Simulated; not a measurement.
Two inputs for YF3

Cell: a Materials Project structure (computed, not necessarily an observed phase).

```cif
data_YF3
_symmetry_space_group_name_H-M 'Pnma'
_symmetry_Int_Tables_number 62
_cell_length_a 6.3882
_cell_length_b 6.8562
_cell_length_c 4.3554
_cell_angle_alpha 90.000
_cell_angle_beta 90.000
_cell_angle_gamma 90.000
loop_
_atom_site_label
_atom_site_type_symbol
_atom_site_symmetry_multiplicity
_atom_site_Wyckoff_symbol
_atom_site_fract_x
_atom_site_fract_y
_atom_site_fract_z
Y Y 4 c 0.6308 0.7500 0.9367
F5 F 8 d 0.1655 0.4371 0.3814
F9 F 4 c 0.5218 0.2500 0.5860
```

One atom of each set is listed.

Reference run. Level of theory: DFT, PBE, plane waves and PAW, scalar-relativistic, 420 eV cutoff, Γ-centred 3×3×5 k-points, Fermi–Dirac smearing 0.02 eV.

Task: The input is changed as follows: `scf.mixing.algorithm`: not typed → msr1; `scf.mixing.beta`: not typed → 0.9; `scf.mixing.ndim`: not typed → 4; `basis.ecutwfc`: not typed → 29.4 Ry; `scf.occupations.method`: fermi_dirac → methfessel_paxton; `scf.occupations.width`: 0.02 → 0.2. What happens to V_zz (10²¹ V/m²) and η?

Result: 

```json
{"site": "Y", "V_zz reference": "6.56", "η reference": "0.45", "V_zz changed": "6.56", "η changed": "0.45"}
{"site": "F5", "V_zz reference": "-5.25", "η reference": "0.49", "V_zz changed": "-5.24", "η changed": "0.49"}
{"site": "F9", "V_zz reference": "-5.62", "η reference": "0.39", "V_zz changed": "-5.61", "η changed": "0.39"}
```

No V_zz moves by more than 0.02. The gap of 8.0 eV is far wider than the smearing, so the levels stay full or empty whatever the smearing's form; with a small gap this would fail. SCF iterations: 6 and 6. New warnings: cutoff below recommended. In the changed run the cutoff of 400 eV lies below the one recommended for these PAW files, yet the gradients stay close to the reference.

On the reference run: Without spin–orbit coupling (the program notes it for Y) the gradients can shift by some per cent, and by up to a factor of two, as the program warns.

Timing: of two timed runs behind this (inputs of 16 atoms), the shorter took 16 s of wall time and the longer 19 s, on one thread of Arm Neoverse V1. Launch command: `dft run input.yaml --threads 1 --pin off --max-ram 2560MiB --backend cpu --events-out ev --progress --plain --runs-dir out`. The hosts were shared with other jobs. The program was a development build.
